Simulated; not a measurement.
SrHfN2: two-dimensional strain map

Level of theory: DFT PBEsol, scalar-relativistic, plane waves, PAW. Settings: plane waves to 420 eV, k-mesh 12×12×12 (Γ-centred), Gaussian smearing 0.03 eV. Spin–orbit coupling is left out, which matters for the heavy elements here. No spin polarisation. Energies are free energies at this smearing, counted from the undisturbed cell; pressure is positive in compression.

Zero of the scan (as given, not relaxed at this level; it stands at -5.1 GPa, and it needn't be the usual structure):

```xyz
4
Lattice="1.6784 0.9690 5.9220 -1.6784 0.9690 5.9220 0.0000 -1.9380 5.9220" Properties=species:S:1:pos:R:3 pbc="T T T"
Sr    0.0000    0.0000    0.0000
Hf    0.0000    0.0000    8.8830
N     0.0000    0.0000    4.1330
N     0.0000    0.0000   13.6331
```

The cell is strained by p along both x and y and by q along z, fractional coordinates fixed. Points are written (p, q).

Energy above the undisturbed cell in meV/atom (a dash: not computed):

```csv
p \ q,-0.050,-0.025,0.000,0.050
-0.050,118.8,73.4,53.4,82.1
0.000,17.3,–,0.0,59.3
0.050,106.9,–,124.2,203.2
```

Pressure in GPa:

```
 p \ q  -0.050  -0.025  0.000  0.050
-0.050    27.7    20.4   14.0    3.5
 0.000     4.0       –   -5.1  -11.9
 0.050   -11.1       –  -17.0  -21.2
```

Gap on the k-mesh in eV:

```
 p \ q  -0.050  -0.025  0.000  0.050
-0.050    0.00    0.00   0.00   0.00
 0.000    0.22       –   0.23   0.15
 0.050    0.31       –   0.49   0.45
```

Where the gap reads zero the k-mesh, chosen for the insulator, is on the coarse side.

Run times: 10 of the runs behind this (PBEsol single point; inputs of 4 atoms) needed 3.8 to 5.7 s of wall time each (median 4.3 s), on one thread (processor not recorded). The program was a development build.
